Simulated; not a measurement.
Method: DFT PBE, scalar-relativistic, plane waves, PAW. Settings: cutoff 420 eV, Γ-centred meshes spaced at most about 0.3 Å⁻¹, and about 0.25 Å⁻¹ or finer for metals (2π included), Gaussian smearing. No spin polarisation.

These are static total energies at zero pressure.

Two relaxed structures of Nb₃AlC₂:

1.

Space group I4/mmm (No. 139). a = 4.219 Å, b = 4.219 Å, c = 9.858 Å, α = 90.00°, β = 90.00°, γ = 90.00°
```tsv
atom	site	symmetry	x	y	z
Al	2a	4/mmm	0.0000	0.0000	0.0000
Nb	4d	-4m2	0.0000	0.5000	0.2500
Nb	2b	4/mmm	0.5000	0.5000	0.0000
C	4e	4mm	0.0000	0.0000	0.2814
```

2.

Space group P4mm (No. 99). a = 4.007 Å, b = 4.007 Å, c = 5.560 Å, α = 90.00°, β = 90.00°, γ = 90.00°
```csv
atom,site,symmetry,x,y,z
Al,1b,4mm,0.5000,0.5000,0.4871
Nb,1b,4mm,0.5000,0.5000,0.9999
Nb,1a,4mm,0.0000,0.0000,0.2451
Nb,1a,4mm,0.0000,0.0000,0.7592
C,2c,2mm.,0.5000,0.0000,0.9455
```

Problem. Which would you expect to be lower, and how large is the difference?

Solution. Cell 1 is lower, by 0.39 eV/atom. Cell 1 has space group I4/mmm (No. 139), 14.6 Å³/atom and no gap on its mesh; cell 2 has space group P4mm (No. 99), 14.9 Å³/atom and no gap. Counting C atoms around Al and Nb (those within 1.25 times the shortest such distance or 1.15 times the sum of covalent radii, 1.27 where that leaves under three; a plus sign parts nearer from farther groups; the shortest distance is added where it exceeds 1.18 times the sum of covalent radii; a slash parts the counts of unlike sites), cell 1 has Nb 2/4, Al 2 from 2.8 Å and cell 2 has Nb 4, Al 4+4 from 3.2 Å. In cell 1, Al has 2 C at 2.77 Å, 4 Nb at 2.98 Å and 8 Nb at 3.24 Å; Nb on a site of symmetry -4m2 is surrounded by 4 C at 2.13 Å, 4 Nb at 2.98 Å, 4 Al at 3.24 Å and 4 Nb at 3.24 Å; C has 5 Nb at 2.13–2.16 Å and 1 Al at 2.77 Å; 1 more site not described. In cell 2, Al has 2 Nb at 2.71–2.85 Å, 8 Nb at 3.14–3.21 Å and 4 C at 3.24 Å; Nb on its first site has 4 C at 2.03 Å, 2 Al at 2.71–2.85 Å and 8 Nb at 3.13–3.14 Å; C has 2 Nb at 2.03 Å, 2 Nb at 2.26 Å, 2 Nb at 2.61 Å, 4 C at 2.83 Å and 2 Al at 3.24 Å; 2 more sites not described. Both come from invented guesses. The lowest form computed isn't among them: it has the MAX phase (312) type, space group P6_3/mmc (No. 194), 13.5 Å³/atom, is reached from a Materials Project cell and lies 0.37 eV/atom below the best shown.

Cells relaxed within their symmetry can be saddle points. Some candidate types were left out of the draw beforehand, so a known form may be missing.
